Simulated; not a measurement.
## What strain does to LaGaO3 (Pm-3m)

LaGaO3 (Pm-3m) from a database of computed structures, relaxed with r2SCAN. The symmetry is Pm-3m (No. 221, cubic); conventional cell a = 3.878 Å, 11.67 Å³ an atom. La is surrounded by 12 O at 2.74 Å; Ga is surrounded by 6 O at 1.94 Å; O is surrounded by 2 Ga at 1.94 Å and 4 La at 2.74 Å.

The axes x, y and z are those of this cell:
```xyz
5
Lattice="3.8782 0.0000 0.0000 0.0000 3.8782 0.0000 0.0000 0.0000 3.8782" Properties=species:S:1:pos:R:3 pbc="T T T"
La    1.9391    1.9391    1.9391
Ga    0.0000    0.0000    0.0000
O     0.0000    1.9391    0.0000
O     0.0000    0.0000    1.9391
O     1.9391    0.0000    0.0000
```

Unstrained: The PBE gap is indirect, 3.424 eV (R to Γ), below the direct gap of 3.656 eV at Γ. r2SCAN gives an indirect gap of 3.893 eV, from R to Γ; the least direct gap is 4.129 eV at Γ. HSE06 gives an indirect gap of 4.728 eV, from R to Γ; the least direct gap is 4.993 eV at Γ. Meshes: PBE 6×6×6, r2SCAN 6×6×6, HSE06 4×4×4. Strains are changes of length per length. After each strain the atoms were relaxed again with r2SCAN within the symmetry that the strain leaves, so tilts or polar shifts that break it weren't tested; points keep the names that they have in the unstrained zone. (Simulation; spin polarisation is off.)

Changes of the least gap in eV (an overlap counts as a negative gap):
```tsv
strain	volume change (%)	space group	PBE	r2SCAN	HSE06	energy rise, r2SCAN (meV/atom)
uniaxial -2.16 % along z	-2.2	P4/mmm	-0.188	-0.188	-0.153	6.2
uniaxial +4.86 % along x	+4.9	P4/mmm	-0.583	-0.610	-0.613	25.4
epitaxial +2.22 % in the xy plane, free normal strain -1.57 %	+2.9	P4/mmm	-0.370	-0.386	-0.392	12.5
```

Uniaxial -2.16 % along z, other directions held. HSE06: the gap goes from 4.728 to 4.575 eV (-0.153 eV). Stress change with r2SCAN, compression positive: xx +2.97, yy +2.97, zz +8.17 GPa.

Uniaxial +4.86 % along x, other directions held. HSE06: the gap goes from 4.728 to 4.115 eV (-0.613 eV). Stress change with r2SCAN, compression positive: xx -13.38, yy -5.45, zz -5.45 GPa.

Epitaxial +2.22 % in the xy plane, free normal strain -1.57 %. HSE06: the gap goes from 4.728 to 4.336 eV (-0.392 eV). Stress change with r2SCAN, compression positive: xx -7.45, yy -7.45, zz -0.05 GPa.

The runs are scalar-relativistic, without spin-orbit coupling.

The meshes of the hybrids are coarse, so their gaps aren't converged to the digits shown.

Wall-clock times with 5 atoms in the input: PBE single point (4 runs), 1.3 to 1.7 s each; r2SCAN single point (4 runs), 3 to 4.1 s each; HSE06 single point (4 runs), 31 to 41 s each. They ran on 4 threads of Arm Neoverse V1. Launch command: `dft run input.yaml --threads 4 --pin off --max-ram 4608MiB --backend cpu --events-out ev --progress --plain --runs-dir out`. Each time covers all that its run computed. The hosts were shared, so the times are rough. The program was a development build.
